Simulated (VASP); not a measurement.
**From VASP inputs to the unnamed code: GeI2 (strained measured structure)**

INCAR

```
NSW = 0
PREC = Accurate
SIGMA = 0.02
NBANDS = 21
LREAL = .FALSE.
ENCUT = 520
NELM = 120
ISMEAR = -1
LELF = .TRUE.
GGA = PE
LCHARG = .TRUE.
ISIF = 2
LWAVE = .FALSE.
LASPH = .TRUE.
IBRION = -1
EDIFF = 1E-7
```

KPOINTS

```
KPOINTS created by Atomic Simulation Environment
0
Gamma
12 12 4
0 0 0
```

KPOINTS_OPT

```
special points
6
Reciprocal
0.0000000000 0.0000000000 0.0000000000 1
0.5000000000 0.0000000000 0.0000000000 1
0.3333333333 0.3333333333 0.0000000000 1
0.0000000000 0.0000000000 0.5000000000 1
0.5000000000 0.0000000000 0.5000000000 1
0.3333333333 0.3333333333 0.5000000000 1
```

POSCAR

```
Ge I
 1.0000000000000000
     4.3862228409121533    0.0000000000288677    0.0000000000000000
    -2.1931114204810767    3.7985804068750415    0.0000000000000000
     0.0000000000000000    0.0000000000000000    6.6863782870000001
 Ge  I
   1   2
Cartesian
  0.0000000000000000 -0.0000000000000000  0.0000000000000000
 -0.0000000000166667  2.5323869379263169  1.6757389885254961
  2.1931114204477429  1.2661934689775922  5.0106392984745032
```

VASP ran with the recommended PBE PAW datasets (28 valence electrons in the cell).

Task: Write an unnamed-code input for this cell and level of theory.

Result: 

```yaml
crystal:
  lattice:
    - [4.3862228409, 0.0, 0.0]
    - [-2.1931114205, 3.7985804069, 0.0]
    - [0.0, 0.0, 6.686378287]
  atoms:
    - { symbol: Ge, position: [0.0, 0.0, 0.0] }
    - { symbol: I, position: [0.3333333333, 0.6666666667, 0.2506198298] }
    - { symbol: I, position: [0.6666666667, 0.3333333333, 0.7493801702] }
kpoints:
  mp_grid: { grid: [12, 12, 4] }
  band_path:
    path:
      - [0.0, 0.0, 0.0]
      - [0.5, 0.0, 0.0]
      - [0.3333333333, 0.3333333333, 0.0]
      - [0.0, 0.0, 0.5]
      - [0.5, 0.0, 0.5]
      - [0.3333333333, 0.3333333333, 0.5]
    npoints: 1
hamiltonian:
  xc: pbe
scf:
  occupations: { method: fermi_dirac, width: 0.02 }
  n_extra_bands: 4
output:
  forces: true
  stress: true
  eigenvalues: true
  write_density: true
  write_potential: true
  elf: true
  volumetric_format: npy
```

Other inputs would serve too.

```tsv
	VASP	unnamed code
gap between bands v and c	1.69 eV	1.70 eV
least direct gap	1.91 eV	1.91 eV
pressure	0.2 GPa	0.2 GPa
largest force	0.02 eV/Å	0.02 eV/Å
```

Datasets and cutoffs are each program's own. VASP's cell holds 28 valence electrons and the unnamed code's 48. The unnamed code's stress includes a Pulay correction; VASP's doesn't.

Cost: the PBE single point behind this (3 atoms in its input) took 2.2 min on one MPI rank of Intel Xeon Platinum 8488C. Command: `mpirun -np 1 vasp_std`. The host was shared, so the time is rough.
